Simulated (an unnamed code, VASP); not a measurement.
**Two plane-wave programs on Ti2O**

INCAR

```
ALGO = Normal
EDIFF = 1E-6
ENCUT = 520
GGA = PE
ISIF = 2
ISMEAR = 0
ISPIN = 2
LASPH = T
LCHARG = T
LELF = T
LMAXMIX = 4
LORBIT = 11
LREAL = F
LVHAR = T
LWAVE = F
MAGMOM = 1 1 0
NBANDS = 26
NELM = 150
PREC = Accurate
SIGMA = 0.1
```

The input KPOINTS:

```
k-points
0
Gamma
  9 9 4
```

POSCAR

```
Ti2O
1.0
    2.9193980238      0.0000000000      0.0000000000
   -1.4596990119      2.5282728524      0.0000000000
    0.0000000000      0.0000000000      4.7130000000
Ti O
2 1
Direct
    0.6666666667      0.3333333333      0.2787400000
    0.3333333333      0.6666666667      0.7212600000
    0.0000000000      0.0000000000      0.0000000000
```

Input for the unnamed code:

```yaml
crystal:
  lattice:
    - [2.9193980238, 0.0, 0.0]
    - [-1.4596990119, 2.5282728524, 0.0]
    - [0.0, 0.0, 4.713]
  atoms:
    - { symbol: Ti, position: [0.6666666667, 0.3333333333, 0.27874], spin: 1.0 }
    - { symbol: Ti, position: [0.3333333333, 0.6666666667, 0.72126], spin: 1.0 }
    - { symbol: O, position: [0.0, 0.0, 0.0] }
basis:
  ecutwfc: 420
kpoints:
  mp_grid: { grid: [9, 9, 4] }
hamiltonian:
  xc: pbe
scf:
  occupations: { method: gaussian, width: 0.1 }
  lower_state_search: "off"
output:
  forces: true
  stress: true
  eigenvalues: true
  populations: true
magnetization:
  spin_polarized: true
```

Alike in both runs: task single point; functional PBE; k mesh 9 × 9 × 4; occupations gaussian, width 0.1 eV; collinear spin.

|  | VASP | unnamed code |
| --- | --- | --- |
| version | VASP 6.6.1 | unnamed code |
| potentials or method | VASP PAW PBE potentials, release 64 (Ti_sv, O) | scalar-relativistic, plane waves, PAW |
| plane-wave cutoff (eV) | 520 | 420 |
| valence electrons in the cell | 30 | 30 |

|  | VASP | unnamed code | unnamed code less VASP |
| --- | --- | --- | --- |
| gap on the k mesh at the Fermi level (eV) | none | none | - |
| pressure (GPa) | 12.1 | 12.0 | -0.18 |
| largest component of the traceless stress (GPa) | 3.44 | 3.42 | -0.018 |
| rms of the force components (eV/Å) | 0.478 | 0.500 | +0.0221 |
| net moment per atom (μB) | 0.00 | 0.00 | 0.000 |

Atom by atom the forces differ by 0.022 eV/Å (rms over components). A gap of «none» marks a metal or a gap that the smearing closes. The unnamed code warned: «seeded_moment_not_kept».

Caveats: semilocal functionals often make such compounds metallic where correlation or magnetic order opens a gap, which also shifts bond lengths; forces of over 1 eV/Å show positions far from the minimum, so gaps and moduli don't describe the material at rest.
